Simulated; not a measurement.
**Pa under changes of volume**

One of the cells (25.441 Å³/atom); the others are scaled copies at fixed shape and fractional positions:

```
CELL_PARAMETERS angstrom
-1.97550 1.97550 1.62972
1.97550 -1.97550 1.62972
1.97550 1.97550 -1.62972
ATOMIC_POSITIONS crystal
Pa 0.00000 0.00000 0.00000
```

```yaml
Program: an electronic-structure code
Functional: LDA
Potentials_or_basis: all-electron LAPW, scalar-relativistic
Cutoff: 203 eV (chosen from the basis error)
Basis_error_allowed: 0.001 eV/atom
k_mesh: 11 × 11 × 11
Occupations: fermi-dirac, width 0.05 eV
Spin: no spin polarisation
```

| volume (Å³/atom) | energy over the lowest point (meV/atom) | pressure (GPa) |
| --- | --- | --- |
| 23.944 | 0.00 | -4.4 |
| 24.443 | 16.82 | -6.3 |
| 24.942 | 39.32 | -8.0 |
| 25.441 | 67.04 | -9.6 |
| 25.939 | ? | ? |
| 26.438 | 136.32 | -12.4 |

Question: What does the run at 25.939 Å³/atom give?

Answer: Energy over the lowest point 99.53 meV/atom; pressure -11.1 GPa.

Worked out: A Birch-Murnaghan fit of order 3 (a polynomial in V^(-2/3)) to the other rows has no minimum within the range. It gives 99.46 meV/atom at 25.939 Å³/atom, against the run's 99.53, and -dE/dV = -11.2 GPa, against -11.1.

Energies are extrapolated to zero smearing.

Caveats: an open f shell can end in a state above the lowest.

Timing: 6 timed runs behind this (LDA single point) took 9.4 to 11 s of wall time each (median 9.9 s), on 2 threads of AMD EPYC 7R43 (Zen 3). Launch command: `dft run input.yaml --threads 2 --pin off --max-ram 6144MiB --backend cpu --events-out ev --progress --plain --runs-dir out`. The hosts were shared with other jobs. The program was a development build.
